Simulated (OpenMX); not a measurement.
# Sb in OpenMX: reference runs

How does Sb come out in PBE? The cell is run as given.

All numbers are computed with OpenMX 3.8.5; they aren't measurements. Logs are shortened: lines on timing, memory, paths and dates and some standing lists are left out, and cuts for length are marked.

### 1 The cell of the first run

The cell holds a slab with vacuum, 7 atoms: a = 3.369 Å, b = 3.369 Å, c = 30.990 Å, α = 90.00°, β = 90.00°, γ = 120.00°.

### 2 Single point, PBE (the (0 0 1) slab of Sb, cut from the database cell, not relaxed)

Sb.dat reads:

```
System.CurrrentDirectory             ./
System.Name                          Sb
DATA.PATH                            ./DFT_DATA13
level.of.stdout                      1
level.of.fileout                     1
Species.Number                       2
<Definition.of.Atomic.Species
  Sb  Sb7.0-s3p2d2           Sb_PBE13
  E   H7.0-s2p1              E
Definition.of.Atomic.Species>

Atoms.Number                         9
Atoms.SpeciesAndCoordinates.Unit     FRAC
<Atoms.SpeciesAndCoordinates
    1  Sb    0.6666666667    0.3333333334    0.2420135528   7.500  7.500
    2  Sb    0.3333333333    0.6666666666    0.3280090352   7.500  7.500
    3  Sb    0.6666666667    0.3333333334    0.4140045176   7.500  7.500
    4  Sb    0.3333333333    0.6666666666    0.5000000000   7.500  7.500
    5  Sb    0.6666666667    0.3333333334    0.5859954824   7.500  7.500
    6  Sb    0.3333333333    0.6666666666    0.6719909648   7.500  7.500
    7  Sb    0.6666666667    0.3333333334    0.7579864472   7.500  7.500
    8  E     0.6666666667    0.3333333334    0.8289770894   0.000  0.000
    9  E     0.6666666667    0.3333333334    0.1710229106   0.000  0.000
Atoms.SpeciesAndCoordinates>

Atoms.UnitVectors.Unit               Ang
<Atoms.UnitVectors
     3.3690001795   -0.0000000000    0.0000000000
    -1.6845000897    2.9176397408    0.0000000000
     0.0000000000    0.0000000000   30.9900000000
Atoms.UnitVectors>

scf.XcType                           GGA-PBE
scf.SpinPolarization                 off
scf.ElectronicTemperature            580.226
scf.energycutoff                     500.0
scf.maxIter                          100
scf.EigenvalueSolver                 band
scf.Kgrid                            9 9 1
scf.Mixing.Type                      rmm-diisk
scf.Init.Mixing.Weight               0.05
scf.Min.Mixing.Weight                0.001
scf.Max.Mixing.Weight                0.3
scf.Mixing.History                   25
scf.Mixing.StartPulay                8
scf.criterion                        1.0e-8
MD.Type                              nomd
```

Potentials or basis: OpenMX 2013 PBE set, Sb7.0-s3p2d2, grid cutoff 500 Ry.

On the command line:

```bash
$ openmx Sb.dat -nt 1 > Sb.std
```

Sb.out:

```text
Required cutoff energy (Ryd) for 3D-grids = 500.0000
      Used cutoff energy (Ryd) for 3D-grids = 519.4679, 519.4679, 507.6419
  Num. of grids of a-, b-, and c-axes = 40, 40, 420

  Num.Grid1.    40
  Num.Grid2.    40
  Num.Grid3.   420

  Cell_Volume =   2055.657624996927 (Bohr^3)
  GridVol     =      0.003059014323 (Bohr^3)
  Cell vectors (bohr) of the grid cell (gtv)
    gtv_a =  0.159162179868, -0.000000000000,  0.000000000000
    gtv_b = -0.079581089932,  0.137838491088,  0.000000000000
    gtv_c =  0.000000000000,  0.000000000000,  0.139434781872
    |gtv_a| =  0.159162179868
    |gtv_b| =  0.159162179867
    |gtv_c| =  0.139434781872

***********************************************************

***********************************************************
                  SCF history at MD= 1
***********************************************************

   SCF=   1  NormRD=  1.000000000000  Uele= -95.194603522640
   SCF=   2  NormRD=  0.798146069836  Uele= -95.588515746204
   SCF=   3  NormRD=  0.612215645625  Uele= -95.722683891216
   SCF=   4  NormRD=  0.436051092552  Uele= -96.013740370950
   SCF=   5  NormRD=  0.318164641167  Uele= -96.254208162585
   SCF=   6  NormRD=  0.235907878392  Uele= -96.416755598048
   SCF=   7  NormRD=  0.175577545806  Uele= -96.538625125940
   SCF=   8  NormRD=  0.131397018098  Uele= -96.626659719567
   SCF=   9  NormRD=  0.197116134532  Uele= -96.963203588563
   SCF=  10  NormRD=  0.027338804630  Uele= -96.904944385555
   SCF=  11  NormRD=  0.018477423451  Uele= -96.936541006238
   SCF=  12  NormRD=  0.008784085488  Uele= -96.944061421754
   SCF=  13  NormRD=  0.001053658504  Uele= -96.938943570831
   SCF=  14  NormRD=  0.000269359892  Uele= -96.939393268910
   SCF=  15  NormRD=  0.000855155770  Uele= -96.939949474948
   SCF=  16  NormRD=  0.001592550737  Uele= -96.939945036196
   SCF=  17  NormRD=  0.000014636269  Uele= -96.939847540226
   SCF=  18  NormRD=  0.000002505810  Uele= -96.939848026743
   SCF=  19  NormRD=  0.000002280734  Uele= -96.939850815574
   SCF=  20  NormRD=  0.000008927124  Uele= -96.939850673628
   SCF=  21  NormRD=  0.000000046386  Uele= -96.939850425490
   SCF=  22  NormRD=  0.000000052696  Uele= -96.939850397878
   SCF=  23  NormRD=  0.000000026387  Uele= -96.939850397269

***********************************************************
        Total energy (Hartree) at MD = 1
***********************************************************

  Uele.        -96.939850397269

  Ukin.        400.571843893673
  UH0.       -4549.845158035352
  UH1.           0.006184318926
  Una.        -304.499267214560
  Unl.         -95.544694490630
  Uxc0.        -60.419739719389
  Uxc1.        -60.419739719389
  Ucore.      4063.607642611360
  Uhub.          0.000000000000
  Ucs.           0.000000000000
  Uzs.           0.000000000000
  Uzo.           0.000000000000
  Uef.           0.000000000000
  UvdW           0.000000000000
  Utot.       -606.542928355362

  Note:
[... 19 lines left out ...]
  (see also PRB 72, 045121(2005) for the energy contributions)

  Chemical potential (Hartree)      -0.141872513060

***********************************************************
           Eigenvalues (Hartree) of SCF KS-eq.
***********************************************************

   Chemical Potential (Hatree) =  -0.14187251306002
   Number of States            = 105.00000000000007
   Eigenvalues
              Up-spin           Down-spin

   kloop=0
   k1=  -0.44444 k2=  -0.44445 k3=   0.00000

    1   -1.21955249801542  -1.21955249801542
    2   -1.21955094817231  -1.21955094817231
    3   -1.21952041225102  -1.21952041225102
    4   -1.21946356561908  -1.21946356561908
    5   -1.21932302086542  -1.21932302086542
    6   -1.21929260077027  -1.21929260077027
[... 56 lines left out ...]
   63   -0.04778355236777  -0.04778355236777
   64    0.07704787669327   0.07704787669327
   [... 79 higher levels ...]

   kloop=1
   k1=  -0.44444 k2=  -0.33333 k3=   0.00000

    1   -1.21952230333847  -1.21952230333847
    2   -1.21931015747962  -1.21931015747962
    3   -1.21924530183474  -1.21924530183474
    4   -1.21892842467611  -1.21892842467611
    5   -1.21880347232148  -1.21880347232148
    6   -1.21875178965762  -1.21875178965762
[... 56 lines left out ...]
   63   -0.03673528151318  -0.03673528151318
   64    0.03572985482428   0.03572985482428
   [... 79 higher levels ...]

   [... 38 further k-points ...]

   kloop=40
   k1=   0.00000 k2=  -0.00000 k3=   0.00000

    1   -1.21942230403454  -1.21942230403454
    2   -1.21939462934437  -1.21939462934437
    3   -1.21936359207858  -1.21936359207858
    4   -1.21863754450941  -1.21863754450941
    5   -1.21862823664270  -1.21862823664270
    6   -1.21841466799856  -1.21841466799856
[... 56 lines left out ...]
   63    0.04582052784833   0.04582052784833
   64    0.07595022130920   0.07595022130920
   [... 79 higher levels ...]

***********************************************************
                   Mulliken populations
***********************************************************

  Total spin moment (muB)   0.000000000

                    Up spin      Down spin     Sum           Diff
      1   Sb      7.474736193  7.474736193  14.949472386   0.000000000
      2   Sb      7.498798016  7.498798016  14.997596032   0.000000000
      3   Sb      7.502481425  7.502481425  15.004962850   0.000000000
      4   Sb      7.495961194  7.495961194  14.991922387   0.000000000
      5   Sb      7.502481421  7.502481421  15.004962843   0.000000000
      6   Sb      7.498798021  7.498798021  14.997596041   0.000000000
      7   Sb      7.474736191  7.474736191  14.949472381   0.000000000
      8    E      0.026003770  0.026003770   0.052007540   0.000000000
      9    E      0.026003770  0.026003770   0.052007540   0.000000000

 Sum of MulP: up   =    52.50000 down          =    52.50000
              total=   105.00000 ideal(neutral)=   105.00000

  Decomposed Mulliken populations

    1   Sb          Up spin      Down spin     Sum           Diff
            multiple
  s           0    0.926630658  0.926630658   1.853261317   0.000000000
   sum over m      0.926630658  0.926630658   1.853261317   0.000000000
  s           1    0.045281476  0.045281476   0.090562953   0.000000000
   sum over m      0.045281476  0.045281476   0.090562953   0.000000000
  s           2   -0.000213949 -0.000213949  -0.000427899   0.000000000
   sum over m     -0.000213949 -0.000213949  -0.000427899   0.000000000
   sum over m+mul  0.971698185  0.971698185   1.943396371   0.000000000
  px          0    0.411371961  0.411371961   0.822743922   0.000000000
  py          0    0.411524072  0.411524072   0.823048145   0.000000000
  pz          0    0.464195753  0.464195753   0.928391505   0.000000000
   sum over m      1.287091786  1.287091786   2.574183572   0.000000000
  px          1   -0.007971573 -0.007971573  -0.015943147   0.000000000
  py          1   -0.008043648 -0.008043648  -0.016087295   0.000000000
  pz          1   -0.005749369 -0.005749369  -0.011498737   0.000000000
   sum over m     -0.021764590 -0.021764590  -0.043529180   0.000000000
   sum over m+mul  1.265327196  1.265327196   2.530654392   0.000000000
  d3z^2-r^2   0    0.999792138  0.999792138   1.999584276   0.000000000
  dx^2-y^2    0    0.999822722  0.999822722   1.999645444   0.000000000
  dxy         0    0.999860832  0.999860832   1.999721664   0.000000000
  dxz         0    0.999875370  0.999875370   1.999750741   0.000000000
  dyz         0    0.999875050  0.999875050   1.999750099   0.000000000
   sum over m      4.999226112  4.999226112   9.998452224   0.000000000
  d3z^2-r^2   1    0.038383177  0.038383177   0.076766355   0.000000000
  dx^2-y^2    1    0.064636804  0.064636804   0.129273607   0.000000000
  dxy         1    0.064655653  0.064655653   0.129311305   0.000000000
  dxz         1    0.035404336  0.035404336   0.070808672   0.000000000
  dyz         1    0.035404730  0.035404730   0.070809461   0.000000000
   sum over m      0.238484700  0.238484700   0.476969400   0.000000000
   sum over m+mul  5.237710812  5.237710812  10.475421623   0.000000000
[... 193 lines left out ...]
    8    E          Up spin      Down spin     Sum           Diff
            multiple
  s           0    0.016081803  0.016081803   0.032163607   0.000000000
   sum over m      0.016081803  0.016081803   0.032163607   0.000000000
  s           1    0.006132065  0.006132065   0.012264131   0.000000000
   sum over m      0.006132065  0.006132065   0.012264131   0.000000000
   sum over m+mul  0.022213869  0.022213869   0.044427738   0.000000000
  px          0    0.003639437  0.003639437   0.007278874   0.000000000
  py          0    0.003641498  0.003641498   0.007282996   0.000000000
  pz          0   -0.003491034 -0.003491034  -0.006982068   0.000000000
   sum over m      0.003789901  0.003789901   0.007579802   0.000000000
   sum over m+mul  0.003789901  0.003789901   0.007579802   0.000000000

    9    E          Up spin      Down spin     Sum           Diff
            multiple
  s           0    0.016081803  0.016081803   0.032163607   0.000000000
   sum over m      0.016081803  0.016081803   0.032163607   0.000000000
  s           1    0.006132065  0.006132065   0.012264131   0.000000000
   sum over m      0.006132065  0.006132065   0.012264131   0.000000000
   sum over m+mul  0.022213869  0.022213869   0.044427738   0.000000000
  px          0    0.003639437  0.003639437   0.007278875   0.000000000
  py          0    0.003641498  0.003641498   0.007282996   0.000000000
  pz          0   -0.003491034 -0.003491034  -0.006982068   0.000000000
   sum over m      0.003789901  0.003789901   0.007579802   0.000000000
   sum over m+mul  0.003789901  0.003789901   0.007579802   0.000000000

***********************************************************
       xyz-coordinates (Ang) and forces (Hartree/Bohr)
***********************************************************

<coordinates.forces
  9
    1    Sb     1.68450   0.97255   7.50000  -0.000008403594 -0.000034735046  0.000122472948
    2    Sb     0.00000   1.94509  10.16500   0.000007545393  0.000074879088 -0.007155944452
    3    Sb     1.68450   0.97255  12.83000  -0.000003237755 -0.000077385689  0.002214235068
    4    Sb     0.00000   1.94509  15.49500   0.000006719628  0.000075378710  0.000000000445
    5    Sb     1.68450   0.97255  18.16000  -0.000003237755 -0.000077385689 -0.002214235630
    6    Sb     0.00000   1.94509  20.82500   0.000007545393  0.000074879088  0.007155944245
    7    Sb     1.68450   0.97255  23.49000  -0.000008403594 -0.000034735046 -0.000122472257
    8     E     1.68450   0.97255  25.69000   0.000000396375 -0.000000226844  0.000059098238
    9     E     1.68450   0.97255   5.30000   0.000000396375 -0.000000226843 -0.000059098240
coordinates.forces>

***********************************************************
       Fractional coordinates of the final structure
***********************************************************

     1     Sb     0.66666666670000   0.33333333340000   0.24201355280000
     2     Sb     0.33333333330000   0.66666666660000   0.32800903520000
     3     Sb     0.66666666670000   0.33333333340000   0.41400451760000
     4     Sb     0.33333333330000   0.66666666660000   0.50000000000000
     5     Sb     0.66666666670000   0.33333333340000   0.58599548240000
     6     Sb     0.33333333330000   0.66666666660000   0.67199096480000
     7     Sb     0.66666666670000   0.33333333340000   0.75798644720000
     8      E     0.66666666670000   0.33333333340000   0.82897708940000
     9      E     0.66666666670000   0.33333333340000   0.17102291060000
```

Wall time 4.4 min (1 thread of Arm Neoverse V2, shared host); peak memory 2.3 GiB.

Results:

```yaml
Free_energy: -16504.9042 eV
Largest_force: 0.368 eV/Å
Band_gap_on_the_k_mesh: none (metal or under the smearing width)
Work_function: 4.03 eV
```

Forces in eV/Å, atoms in the order of the input:
```
Sb   0.000 -0.002  0.006
Sb   0.000  0.004 -0.368
Sb   0.000 -0.004  0.114
Sb   0.000  0.004  0.000
Sb   0.000 -0.004 -0.114
Sb   0.000  0.004  0.368
Sb   0.000 -0.002 -0.006
```

Levels at points of the mesh, in eV from the Fermi level:
| k point | band 50 | band 51 | band 52 | band 53 | band 54 | band 55 |
| --- | --- | --- | --- | --- | --- | --- |
| (0.00, 0.00, 0.00) | 3.43 | 3.70 | 3.71 | 4.06 | 4.06 | 4.46 |

Caveat: the basis of atomic orbitals isn't converged, which shifts pressures, moduli and gaps.
